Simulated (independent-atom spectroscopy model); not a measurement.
# Photoelectron survey of Ca₂Pb

Material: Ca₂Pb, density 4.866 g/cm³ (from a DFT-relaxed cell). Simulated without chemical shifts from Dirac-Slater cross sections, dipole angular factors and TPP-2M paths; analyser transmission is flat. The TPP-2M gap parameter is set to 0, which shortens the paths if the solid is an insulator. At this photon energy non-dipole terms are ignored and TPP-2M is extrapolated. Listed are full shells bound by more than 14 eV, with kinetic energy above 150 eV and area above 1 % of the strongest (a doublet is listed only if both partners pass the cuts on binding and kinetic energy, and then whole if its stronger partner passes 1 %); Auger lines and the 2s levels of N, O and F are left out, and shallow levels are bands in real solids.

Conditions: photon energy 9251.7 eV, 45° between source and analyser.

```csv
binding energy (eV),assignment,relative intensity
18.1,Pb 5d5/2,3.0
20.7,Pb 5d3/2,2.3
44.3,Ca 3s,1.4
83.3,Pb 5p3/2,6.1
106.4,Pb 5p1/2,3.8
136.9,Pb 4f7/2,2.9
141.7,Pb 4f5/2,2.4
147.0,Pb 5s,3.5
346.2,Ca 2p3/2,2.8
349.7,Ca 2p1/2,1.5
412.2,Pb 4d5/2,23.8
434.3,Pb 4d3/2,18.0
438.4,Ca 2s,10.3
643.5,Pb 4p3/2,31.1
761.9,Pb 4p1/2,18.4
891.8,Pb 4s,14.7
2484.0,Pb 3d5/2,92.4
2586.0,Pb 3d3/2,69.0
3066.0,Pb 3p3/2,100.0
3554.0,Pb 3p1/2,53.6
3851.0,Pb 3s,36.2
4038.5,Ca 1s,94.4
```

Question: How do the shares of the listed intensity compare with the atomic fractions?

Answer: Pb: 81.3 % of the intensity, 33.3 % of the atoms; Ca: 18.7 % of the intensity, 66.7 % of the atoms. Subshell cross sections and mean free paths differ from peak to peak.
